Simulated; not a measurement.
**From band curvature to drive current**

Plane-wave DFT, r2SCAN, scalar-relativistic PAW potentials, cutoff 500 eV, no spin-orbit coupling; no spin polarisation. Relaxed crystals whose conduction band edge is a single valley at Γ; masses by central differences along the Cartesian axes of the standard setting.

```csv
crystal,gap (eV),gap kind,m_x,m_y,m_z (mₑ)
SnO₂ (Pbcn),2.07,indirect,0.211,0.206,0.201
GaAs (F-43m),0.96,direct,0.052,0.052,0.052
ZnGeAs₂ (I-42d),0.60,direct,0.0451,0.0451,0.0404
CdTe (F-43m),1.17,direct,0.0908,0.0908,0.0908
```

Take a film 3 nm thick, normal along z, current along x, at 300 K. Work out the injection velocity, the density-of-states capacitance and the confinement shift.

For a non-degenerate gas v_T = √(2k_BT/πm_x) = 5.38×10⁶ cm/s ÷ √(m_x/mₑ); one valley with both spins has C_Q = e²√(m_x m_y)/πħ² = 66.9 μF/cm² × √(m_x m_y)/mₑ; hard walls lift the first subband by ħ²π²/(2m_z t²) = 376 meV nm² ÷ (t² m_z/mₑ).
| crystal | v_T (10⁷ cm/s) | C_Q (μF/cm²) | shift (meV) |
| --- | --- | --- | --- |
| SnO₂ (Pbcn) | 1.17 | 13.9 | 208 |
| GaAs (F-43m) | 2.36 | 3.5 | 803 |
| ZnGeAs₂ (I-42d) | 2.53 | 3.0 | 1034 |
| CdTe (F-43m) | 1.79 | 6.1 | 460 |

With a gate oxide of 1 nm equivalent thickness (3.45 μF/cm²), which gives the most current per gate overdrive in the ballistic limit?

The gate capacitance is the series value C_G = 1/(1/C_ox + 1/C_Q), and the current goes as C_G v_T: GaAs (F-43m) 1.00, ZnGeAs₂ (I-42d) 1.00, CdTe (F-43m) 0.96, SnO₂ (Pbcn) 0.79 (relative). For an isotropic mass C_G v_T peaks where C_Q = C_ox, at about 0.05 mₑ. This measure doesn't part those within 10 % of the top value: GaAs (F-43m), ZnGeAs₂ (I-42d), CdTe (F-43m). C_Q is the degenerate value and v_T the non-degenerate one; at high drain bias only forward-going states fill, which halves C_Q, while degeneracy raises the velocity, so values within about 10 % of each other aren't ranked. Scattering and the charge centroid are left out, and so are side valleys, which confinement lifts less and can make the lowest. Where the shift is over a third of the gap (GaAs (F-43m), ZnGeAs₂ (I-42d), CdTe (F-43m)) the band isn't parabolic that far up, so the true shift is smaller and the mass larger. Semilocal functionals give gaps too small and so, as a rule, masses too light.

Spin-orbit coupling, left out, matters for the members with heavy elements.

Cost: about 21 core-minutes for the runs cited, on Intel Xeon Platinum 8259CL (Skylake/Cascade Lake), Intel Xeon Platinum 8488C (Sapphire Rapids), Intel Xeon 6975P-C (Granite Rapids) and other processors (shared hosts).